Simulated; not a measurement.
# Calculated electric field gradients for RbTh₃F₁₃

The cell is a measured structure from the Crystallography Open Database (COD), atoms as given.

```xyz
34
Lattice="8.1805 0.0000 0.0000 0.0000 7.4378 0.0000 0.0000 0.0000 8.6594" Properties=species:S:1:pos:R:3 pbc="T T T"
Rb    0.0000    2.9379    1.9094
Rb    0.0000    4.4999    6.2391
Th    4.0903    4.5214    3.5757
Th    4.0903    2.9164    7.9054
Th    6.1605    6.6678    0.6841
Th    2.0200    0.7700    5.0138
Th    2.0200    6.6678    0.6841
Th    6.1605    0.7700    5.0138
F     0.0000    0.4559    0.5594
F     0.0000    6.9819    4.8891
F     4.0903    6.4225    2.0376
F     4.0903    1.0153    6.3673
F     6.1714    5.0123    2.3476
F     2.0091    2.4255    6.6773
F     2.0091    5.0123    2.3476
F     6.1714    2.4255    6.6773
F     6.5518    7.0830    7.0617
F     1.6287    0.3548    2.7320
F     1.6287    7.0830    7.0617
F     6.5518    0.3548    2.7320
F     4.0903    6.6568    8.2394
F     4.0903    0.7810    3.9097
F     0.0000    5.4236    0.4364
F     0.0000    2.0142    4.7661
F     5.4858    1.4325    0.4131
F     2.6947    6.0053    4.7428
F     2.6947    1.4325    0.4131
F     5.4858    6.0053    4.7428
F     2.4910    2.8487    3.9487
F     5.6895    4.5891    8.2784
F     5.6895    2.8487    3.9487
F     2.4910    4.5891    8.2784
F     4.0903    3.9495    5.8191
F     4.0903    3.4883    1.4894
```

Atoms are numbered from 1 in the order listed; like atoms form one site, named after its first atom.

Computed with an electronic-structure code: DFT, PBE, plane waves and PAW, scalar-relativistic, 420 eV cutoff, Γ-centred 3×3×3 k-points, Fermi–Dirac smearing 0.02 eV.

C_Q = eQV_zz/h, which is 24.18 MHz for Q = 1 b and V_zz = 10²¹ V/m²; η = (V_xx − V_yy)/V_zz. Directions are in the Cartesian axes of the cell vectors above, for the atom listed; none is given where the gradient is under 0.02 or η is above 0.95.

```json
{"site": "Rb", "first atom": "1", "first shell": "11 F at 2.83–3.43 Å; also 2 F at 3.77 Å", "V_zz (10²¹ V/m²)": "-3.88", "η": "0.59", "direction of V_zz (x, y, z)": "0.00 1.00 0.02"}
{"site": "Th3", "first atom": "3", "first shell": "9 F at 2.32–2.47 Å", "V_zz (10²¹ V/m²)": "-17.43", "η": "0.28", "direction of V_zz (x, y, z)": "0.00 0.18 0.98"}
{"site": "Th5", "first atom": "5", "first shell": "9 F at 2.32–2.49 Å", "V_zz (10²¹ V/m²)": "13.13", "η": "0.72", "direction of V_zz (x, y, z)": "0.79 -0.25 -0.56"}
{"site": "F9", "first atom": "9", "first shell": "2 Th at 2.37 Å, 1 Rb at 2.83 Å", "V_zz (10²¹ V/m²)": "3.81", "η": "0.80", "direction of V_zz (x, y, z)": "1.00 0.00 0.00"}
{"site": "F11", "first atom": "11", "first shell": "3 Th at 2.45–2.49 Å", "V_zz (10²¹ V/m²)": "-3.46", "η": "0.21", "direction of V_zz (x, y, z)": "0.00 0.72 0.69"}
{"site": "F13", "first atom": "13", "first shell": "2 Th at 2.35–2.47 Å, angle 119°; also 1 Rb at 2.92 Å", "V_zz (10²¹ V/m²)": "4.13", "η": "0.83", "direction of V_zz (x, y, z)": "-0.55 -0.50 0.67"}
{"site": "F17", "first atom": "17", "first shell": "2 Th at 2.35–2.37 Å, angle 154°; also 1 Rb at 3.16 Å", "V_zz (10²¹ V/m²)": "5.58", "η": "0.25", "direction of V_zz (x, y, z)": "0.04 -0.38 0.92"}
{"site": "F21", "first atom": "21", "first shell": "2 Th at 2.35 Å, angle 124°", "V_zz (10²¹ V/m²)": "5.08", "η": "0.36", "direction of V_zz (x, y, z)": "1.00 0.00 0.00"}
{"site": "F23", "first atom": "23", "first shell": "2 Th at 2.39 Å, angle 116°; also 2 Rb at 2.89–3.00 Å", "V_zz (10²¹ V/m²)": "2.75", "η": "0.48", "direction of V_zz (x, y, z)": "1.00 0.00 0.00"}
{"site": "F25", "first atom": "25", "first shell": "2 Th at 2.32–2.35 Å, angle 146°", "V_zz (10²¹ V/m²)": "5.07", "η": "0.44", "direction of V_zz (x, y, z)": "-0.45 0.83 -0.33"}
{"site": "F29", "first atom": "29", "first shell": "2 Th at 2.34–2.38 Å, angle 146°; also 1 Rb at 3.22 Å", "V_zz (10²¹ V/m²)": "5.22", "η": "0.27", "direction of V_zz (x, y, z)": "0.49 0.82 -0.28"}
{"site": "F33", "first atom": "33", "first shell": "2 Th at 2.32–2.33 Å, angle 168°", "V_zz (10²¹ V/m²)": "6.04", "η": "0.17", "direction of V_zz (x, y, z)": "0.00 -0.32 0.95"}
```

At F17, F21, F23, F25 and F29 V_zz runs parallel to the line that joins its two neighbours (within 4°) in each case. At F11 V_zz stands upright on the plane through its three neighbours (within 8°). At F33 V_zz points along the line of its two bonds (within 2°).

The largest force is 0.3 eV/Å, so the atoms aren't at the calculated equilibrium and relaxing them would move these values. Spin–orbit coupling is left out, which shifts gradients on Th by tens of per cent.

Timing: a run of the calculation behind this (34 atoms in its input) took 3.2 min on one thread of Arm Neoverse V1. The command was `dft run input.yaml --threads 1 --pin off --max-ram 3072MiB --backend cpu --events-out ev --progress --plain --runs-dir out`. The host was shared, so the time is rough. The program was a development build.
